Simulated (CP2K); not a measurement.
# YS (Fm-3m) in CP2K: settings compared

One crystal, YS, is run at these levels: r2SCAN, SCAN, TASK; tasks: band structure.

Everything below comes from runs of CP2K 2026.2. Logs are shortened: lines on timing, memory, paths and dates and some standing lists are left out, and cuts for length are marked.

## 1. The crystal as given

The structure is cubic, space group Fm-3m (No. 225). Conventional cell: a = 5.487 Å, b = 5.487 Å, c = 5.487 Å, α = 90.00°, β = 90.00°, γ = 90.00°. Y (site symmetry m-3m) is surrounded by 6 S at 2.74 Å. Around S (site symmetry m-3m) lie 6 Y at 2.74 Å.

## 2. Band structure, r2SCAN

ys_bands.inp reads:

```
&GLOBAL
  PROJECT ys_bands
  RUN_TYPE ENERGY_FORCE
  PRINT_LEVEL LOW
&END GLOBAL
&FORCE_EVAL
  METHOD QS
  STRESS_TENSOR ANALYTICAL
  &DFT
    BASIS_SET_FILE_NAME BASIS_MOLOPT_UZH
    POTENTIAL_FILE_NAME POTENTIAL_UZH
    &MGRID
      CUTOFF 675
      REL_CUTOFF 60
      NGRIDS 5
    &END MGRID
    &QS
      METHOD GPW
      EPS_DEFAULT 1.0E-10
    &END QS
    &KPOINTS
      SCHEME MONKHORST-PACK 8 8 8
      GAMMA_CENTERED T
      SYMMETRY T
      SYMMETRY_BACKEND SPGLIB
    &END KPOINTS
    &SCF
      SCF_GUESS ATOMIC
      EPS_SCF 1.0E-6
      MAX_SCF 100
      ADDED_MOS 13
      CHOLESKY OFF
      EPS_EIGVAL 1.0E-7
      &DIAGONALIZATION ON
        ALGORITHM STANDARD
      &END DIAGONALIZATION
      &MIXING ON
        METHOD BROYDEN_MIXING
        ALPHA 0.4
        BETA 1.5
        NBUFFER 8
      &END MIXING
      &SMEAR ON
        METHOD FERMI_DIRAC
        ELECTRONIC_TEMPERATURE 116.05
      &END SMEAR
    &END SCF
    &XC
      &XC_FUNCTIONAL
        &MGGA_X_R2SCAN
        &END MGGA_X_R2SCAN
        &MGGA_C_R2SCAN
        &END MGGA_C_R2SCAN
      &END XC_FUNCTIONAL
    &END XC
    &PRINT
      &KPOINTS ON
      &END KPOINTS
      &MULLIKEN ON
      &END MULLIKEN
      &MO ON
        ENERGIES T
        OCCUPATION_NUMBERS T
        &EACH
          QS_SCF 0
        &END EACH
        ADD_LAST NUMERIC
      &END MO
      &BAND_STRUCTURE
        FILE_NAME bands.bs
        ADDED_MOS 6
        &KPOINT_SET
          UNITS B_VECTOR
          NPOINTS 8
          SPECIAL_POINT GAMMA 0.00000000 0.00000000 0.00000000
          SPECIAL_POINT X 0.50000000 0.00000000 0.50000000
          SPECIAL_POINT W 0.50000000 0.25000000 0.75000000
          SPECIAL_POINT K 0.37500000 0.37500000 0.75000000
          SPECIAL_POINT GAMMA 0.00000000 0.00000000 0.00000000
          SPECIAL_POINT L 0.50000000 0.50000000 0.50000000
          SPECIAL_POINT U 0.62500000 0.25000000 0.62500000
          SPECIAL_POINT W 0.50000000 0.25000000 0.75000000
          SPECIAL_POINT L 0.50000000 0.50000000 0.50000000
          SPECIAL_POINT K 0.37500000 0.37500000 0.75000000
        &END KPOINT_SET
        &KPOINT_SET
          UNITS B_VECTOR
          NPOINTS 8
          SPECIAL_POINT U 0.62500000 0.25000000 0.62500000
          SPECIAL_POINT X 0.50000000 0.00000000 0.50000000
        &END KPOINT_SET
      &END BAND_STRUCTURE
    &END PRINT
  &END DFT
  &SUBSYS
    &CELL
      ABC 3.8801070404 3.8801070404 3.8801070404
      ALPHA_BETA_GAMMA 60.0000000003 59.9999999998 60.0000000001
      PERIODIC XYZ
    &END CELL
    &COORD
      SCALED
      Y   0.5000000000 0.5000000000 0.5000000000
      S   0.0000000000 0.0000000000 0.0000000000
    &END COORD
    &KIND Y
      BASIS_SET TZVP-MOLOPT-SCAN-GTH-q11
      POTENTIAL GTH-SCAN-q11
    &END KIND
    &KIND S
      BASIS_SET TZVP-MOLOPT-SCAN-GTH-q6
      POTENTIAL GTH-SCAN-q6
    &END KIND
    &PRINT
      &ATOMIC_COORDINATES ON
      &END ATOMIC_COORDINATES
      &CELL ON
      &END CELL
    &END PRINT
  &END SUBSYS
  &PRINT
    &FORCES ON
    &END FORCES
    &STRESS_TENSOR ON
    &END STRESS_TENSOR
  &END PRINT
&END FORCE_EVAL
```

Potentials or basis: POTENTIAL_UZH Y GTH-SCAN-q11, S GTH-SCAN-q6; TZVP-MOLOPT-SCAN-GTH basis.

On the command line:

```
OMP_NUM_THREADS=1 cp2k.psmp -i ys_bands.inp -o ys_bands.out
```

ys_bands.out:

```text

 CP2K| version string:                                       CP2K version 2026.2
 CP2K| Input file name                                              ys_bands.inp

 GLOBAL| Force Environment number                                              1
 GLOBAL| Basis set file name                                    BASIS_MOLOPT_UZH
 GLOBAL| Potential file name                                       POTENTIAL_UZH
 GLOBAL| MM Potential file name                                     MM_POTENTIAL
 GLOBAL| Coordinate file name                                      __STD_INPUT__
 GLOBAL| Method name                                                        CP2K
 GLOBAL| Project name                                                   ys_bands
 GLOBAL| Run type                                                   ENERGY_FORCE
 GLOBAL| FFT library                                                       FFTW3
[... 8 lines left out ...]
 GLOBAL| CPU model name                                                  UNKNOWN

 CELL| Volume [angstrom^3]:                                            41.306284
 CELL| Vector a [angstrom]:       3.880     0.000     0.000   |a| =     3.880107
 CELL| Vector b [angstrom]:       1.940     3.360     0.000   |b| =     3.880107
 CELL| Vector c [angstrom]:       1.940     1.120     3.168   |c| =     3.880107
 CELL| Angle (b,c), alpha [degree]:                                    60.000000
 CELL| Angle (a,c), beta  [degree]:                                    60.000000
 CELL| Angle (a,b), gamma [degree]:                                    60.000000
 CELL| Numerically orthorhombic:                                              NO
 CELL| Periodicity                                                           XYZ

 CELL_REF| Volume [angstrom^3]:                                        41.306284
 CELL_REF| Vector a [angstrom     3.880     0.000     0.000   |a| =     3.880107
 CELL_REF| Vector b [angstrom     1.940     3.360     0.000   |b| =     3.880107
 CELL_REF| Vector c [angstrom     1.940     1.120     3.168   |c| =     3.880107
 CELL_REF| Angle (b,c), alpha [degree]:                                60.000000
 CELL_REF| Angle (a,c), beta  [degree]:                                60.000000
 CELL_REF| Angle (a,b), gamma [degree]:                                60.000000
 CELL_REF| Numerically orthorhombic:                                          NO
 CELL_REF| Periodicity                                                       XYZ
[... 10 lines left out ...]

  Total number of            - Atomic kinds:                                   2
                             - Atoms:                                          2
                             - Shell sets:                                     2
                             - Shells:                                        18
                             - Primitive Cartesian functions:                 11
                             - Cartesian basis functions:                     59
                             - Spherical basis functions:                     52

  Maximum angular momentum of- Orbital basis functions:                        3
                             - Local part of the GTH pseudopotential:          2
                             - Non-local part of the GTH pseudopotential:      4

 MODULE QUICKSTEP: ATOMIC COORDINATES IN ANGSTROM

   Atom Kind Element         X             Y             Z       Z(eff)     Mass
      1    1 Y    39      3.880107      2.240181      1.584047  11.0000  88.9059
      2    2 S    16      0.000000      0.000000      0.000000   6.0000  32.0650

 SCF PARAMETERS         Density guess:                                    ATOMIC
                        --------------------------------------------------------
                        max_scf:                                             100
                        max_scf_history:                                       0
                        max_diis:                                              4
[... 5 lines left out ...]
                        --------------------------------------------------------
                        level_shift [a.u.]:                             0.000000
                        added MOs                                        13    0
                        --------------------------------------------------------
                        Mixing method:                            BROYDEN_MIXING
                                                charge density mixing in g-space
                        --------------------------------------------------------
                        Smear method:                                FERMI_DIRAC
                        Electronic temperature [K]:                        116.0
                        Electronic temperature [a.u.]:                  3.68E-04
                        Accuracy threshold:                             1.00E-10
[... 19 lines left out ...]
 BRILLOUIN|     4           0.01172       -0.37500       -0.37500        0.00000
 BRILLOUIN|     5           0.04688       -0.37500       -0.37500        0.12500
 BRILLOUIN|     6           0.02344       -0.37500       -0.37500        0.25000
[... 21 lines left out ...]
 BRILLOUIN|    28           0.00781        0.00000        0.00000        0.50000
 BRILLOUIN|    29           0.00586        0.00000        0.50000        0.50000
 *******************************************************************************

 Extrapolation method: initial_guess

 Number of electrons:                                                         17
 Number of occupied orbitals:                                                  9
 Number of molecular orbitals:                                                22

 Number of orbital functions:                                                 52
 Number of independent orbital functions:                                     52

 SCF WAVEFUNCTION OPTIMIZATION

  Step     Update method      Time    Convergence         Total energy    Change
  ------------------------------------------------------------------------------
     1 NoMix/Diag. 0.40E+00    7.6     2.45929976       -48.9519019848 -4.90E+01
     2 Broy./Diag. 0.40E+00   10.6     0.02204783       -48.4811087197  4.71E-01
     3 Broy./Diag. 0.40E+00   10.6     0.08187059       -48.5388960488 -5.78E-02
     4 Broy./Diag. 0.40E+00   10.5     0.04393702       -48.6154485356 -7.66E-02
     5 Broy./Diag. 0.40E+00   10.5     0.01960362       -48.5585513256  5.69E-02
     6 Broy./Diag. 0.40E+00   10.5     0.00181364       -48.5852847405 -2.67E-02
     7 Broy./Diag. 0.40E+00   10.6     0.00119158       -48.5849602272  3.25E-04
     8 Broy./Diag. 0.40E+00   10.6     0.00161577       -48.5871691376 -2.21E-03
     9 Broy./Diag. 0.40E+00   10.5     0.00013935       -48.5902336498 -3.06E-03
    10 Broy./Diag. 0.40E+00   10.6     0.00013972       -48.5910627153 -8.29E-04
    11 Broy./Diag. 0.40E+00   10.7     0.00003401       -48.5916239555 -5.61E-04
    12 Broy./Diag. 0.40E+00   10.7     0.00000766       -48.5918025702 -1.79E-04
    13 Broy./Diag. 0.40E+00   10.7     0.00000187       -48.5918269344 -2.44E-05
    14 Broy./Diag. 0.40E+00   10.8     0.00000038       -48.5918321883 -5.25E-06

  *** SCF run converged in    14 steps ***

  Electronic density on regular grids:        -16.9999999999        0.0000000001
  Core density on regular grids:               16.9999999985       -0.0000000015
  Total charge density on r-space grids:       -0.0000000015
  Total charge density g-space grids:          -0.0000000015

  Overlap energy of the core charge distribution:               0.00000000000001
  Self energy of the core charge distribution:                -96.42535371490685
  Core Hamiltonian energy:                                     21.59651623465765
  Hartree energy:                                              33.72934884952475
  Exchange-correlation energy:                                 -7.49231930399836
  Electronic entropic energy:                                  -0.00002425373448
  Fermi energy:                                                 0.39713857721929

  Total energy:                                               -48.59183218834438
  Total energy (extrapolated to T->0):                        -48.59182006147714

 MO| EIGENVALUES AND OCCUPATION NUMBERS FOR K POINT 1
 MO|
 MO|  Index      Eigenvalue [a.u.]        Eigenvalue [eV]             Occupation
 MO|      1              -1.260075             -34.288397               2.000000
 MO|      2              -0.516098             -14.043743               2.000000
 MO|      3              -0.502531             -13.674567               2.000000
 MO|      4              -0.502531             -13.674567               2.000000
 MO|      5              -0.154093              -4.193096               2.000000
 MO|      6               0.131759               3.585349               2.000000
[... 384 lines left out ...]
 MO|     21               1.094388              29.779809               0.000000
 MO|     22               1.121753              30.524460               0.000000
 MO| Sum:                                                              16.000000
 MO| E(Fermi):            0.397139 a.u.         10.806690 eV

 [... the levels of further k-points ...]

 !-----------------------------------------------------------------------------!
                     Mulliken Population Analysis

 #  Atom  Element  Kind  Atomic population                           Net charge
       1     Y        1          9.841787                              1.158213
       2     S        2          7.158213                             -1.158213
 # Total charge                             17.000000                 -0.000000

 !-----------------------------------------------------------------------------!

 KPOINTS| Band Structure Calculation
 KPOINTS| Number of k-point sets                                               2
 KPOINTS| Number of added MOs/bands                                            6
 KPOINTS| Number of k-points in set    1                                      73
 KPOINTS| In units of b-vector [2pi/Bohr]
 KPOINTS| Special point     1       GAMMA     0.000000     0.000000     0.000000
 KPOINTS| Special point     2           X     0.500000     0.000000     0.500000
 KPOINTS| Special point     3           W     0.500000     0.250000     0.750000
 KPOINTS| Special point     4           K     0.375000     0.375000     0.750000
 KPOINTS| Special point     5       GAMMA     0.000000     0.000000     0.000000
 KPOINTS| Special point     6           L     0.500000     0.500000     0.500000
 KPOINTS| Special point     7           U     0.625000     0.250000     0.625000
 KPOINTS| Special point     8           W     0.500000     0.250000     0.750000
 KPOINTS| Special point     9           L     0.500000     0.500000     0.500000
 KPOINTS| Special point    10           K     0.375000     0.375000     0.750000
 KPOINTS| Number of k-points in set    2                                       9
 KPOINTS| In units of b-vector [2pi/Bohr]
 KPOINTS| Special point     1           U     0.625000     0.250000     0.625000
 KPOINTS| Special point     2           X     0.500000     0.000000     0.500000

 ENERGY| Total FORCE_EVAL ( QS ) energy [hartree]            -48.591828522824969

 FORCES| Atomic forces [hartree/bohr]
 FORCES|   Atom     x               y               z               |f|
 FORCES|      1 -4.13996185E-15 -2.64194958E-15  8.35013460E-15   9.68730765E-15
 FORCES|      2  3.78403072E-15 -1.26784489E-15 -3.63990414E-15   5.40140919E-15
 FORCES| Sum    -3.55931124E-16 -3.90979447E-15  4.71023047E-15
 FORCES| Total atomic force                                       6.13183911E-15

 STRESS| Analytical stress tensor [bar]
 STRESS|                        x                   y                   z
 STRESS|      x        2.22699536530E+04   4.65014733822E-02   3.80191804233E-02
 STRESS|      y        4.65014733822E-02   2.22699129613E+04   6.23842959536E-03
 STRESS|      z        3.80191804233E-02   6.23842959536E-03   2.22718690761E+04
 STRESS| 1/3 Trace                                             2.22705785635E+04
 STRESS| Determinant                                           1.10457318981E+13

 STRESS| Eigenvectors and eigenvalues of the analytical stress tensor [bar]
 STRESS|                        1                   2                   3
 STRESS| Eigenvalues   2.22698824264E+04   2.22699834073E+04   2.22718698566E+04
 STRESS|      x          -0.549608758717      0.835184518948      0.019925653091
 STRESS|      y           0.835384872145      0.549653267285      0.003660758567
 STRESS|      z           0.007894791441     -0.018657574132      0.999794762537
```

It took 3.3 min on 1 thread of Arm Neoverse V2, shared host; peak memory 0.44 GiB.

Results:

```yaml
Free_energy: -1322.2509 eV
Pressure: 2.2 GPa
Band_gap_on_the_k_mesh: none (metal or under the smearing width)
Mulliken_charges: Y +1.16; S -1.16 e
```

Levels at the corners of the path, in eV from the Fermi level:
| point | band 7 | band 8 | band 9 | band 10 | band 11 | band 12 |
| --- | --- | --- | --- | --- | --- | --- |
| Γ | -3.98 | -3.98 | -0.22 | -0.22 | -0.22 | 0.67 |
| X | -4.69 | -4.69 | -2.45 | 1.96 | 3.65 | 3.90 |
| W | -5.77 | -5.77 | 0.85 | 0.85 | 3.03 | 3.56 |
| K | -5.97 | -5.30 | -0.64 | 3.06 | 3.26 | 3.65 |
| Γ | -3.98 | -3.98 | -0.22 | -0.22 | -0.22 | 0.67 |
| L | -5.83 | -5.83 | 2.24 | 2.87 | 2.90 | 2.90 |
| U | -5.97 | -5.30 | -0.64 | 3.06 | 3.26 | 3.65 |
| W | -5.77 | -5.77 | 0.85 | 0.85 | 3.03 | 3.56 |
| L | -5.83 | -5.83 | 2.24 | 2.87 | 2.90 | 2.90 |
| K | -5.97 | -5.30 | -0.64 | 3.06 | 3.26 | 3.65 |
| U | -5.97 | -5.30 | -0.64 | 3.06 | 3.26 | 3.65 |
| X | -4.69 | -4.69 | -2.45 | 1.96 | 3.65 | 3.90 |

Caveat: Mulliken charges move with the basis; the basis of atomic orbitals isn't converged, which shifts pressures, moduli and gaps.

[end of part 1 of 2]
